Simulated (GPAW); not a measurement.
The system is Cu2S.

```xyz
3
Lattice="0.0000 2.7765 2.7765 2.7765 0.0000 2.7765 2.7765 2.7765 0.0000" Properties=species:S:1:pos:R:3 pbc="T T T"
Cu    1.3882    1.3882    1.3882
Cu    4.1647    4.1647    4.1647
S     0.0000    0.0000    0.0000
```

The cell comes from a database or a generator and needn't be the stable form of this composition.

* Program: GPAW 26.7.0
* Task: single point
* Functional: PBE
* Potentials or basis: GPAW PAW data sets (gpaw-data 1.2.1)
* Cutoff: 600 eV
* Basis: pw
* k mesh: 8 × 8 × 8
* Occupations: fermi-dirac, width 0.05 eV
* Spin: no spin polarisation

On this cell: pressure 2.4 GPa; largest force zero by symmetry; band gap on the k mesh none (metal or under the smearing width).

The same run follows on a disturbed copy (atoms moved at random, drawn with an rms of 0.05 Å):

```
Cu S
1.0
     0.00000    2.77648    2.77648
     2.77648    0.00000    2.77648
     2.77648    2.77648    0.00000
Cu S
2 1
Direct
  0.23940 0.24252 0.26312
  0.74877 0.74717 0.74518
  0.99182 0.00534 0.00181
```

**Question.** What does the disturbed cell give?

**Answer.** The energy (extrapolated to zero smearing) moves by +0.9 meV/atom; pressure 2.5 GPa; largest force 0.098 eV/Å; band gap on the k mesh none (metal or under the smearing width).

Forces in eV/Å, atoms in the order of the input:
```
Cu  -0.066 -0.037  0.062
Cu   0.059  0.033 -0.058
S    0.007  0.003 -0.004
```

Stress tensor (GPa, compression positive):
```
 2.47  0.47 -0.26
 0.47  2.47 -0.51
-0.26 -0.51  2.47
```

Caveats: with these Cu and Au data sets, volumes or pressures lay over 1.5 % or 2 GPa off other programs in two to four cells of ten; the run has no spin polarisation.

Time and hardware: of two timed runs behind this (PBE single point; inputs of 3 atoms), the shorter took 17 s of wall time and the longer 4.5 min, on one thread of Arm Neoverse V1 or Intel Xeon 6975P-C (Granite Rapids). The hosts were shared with other jobs.
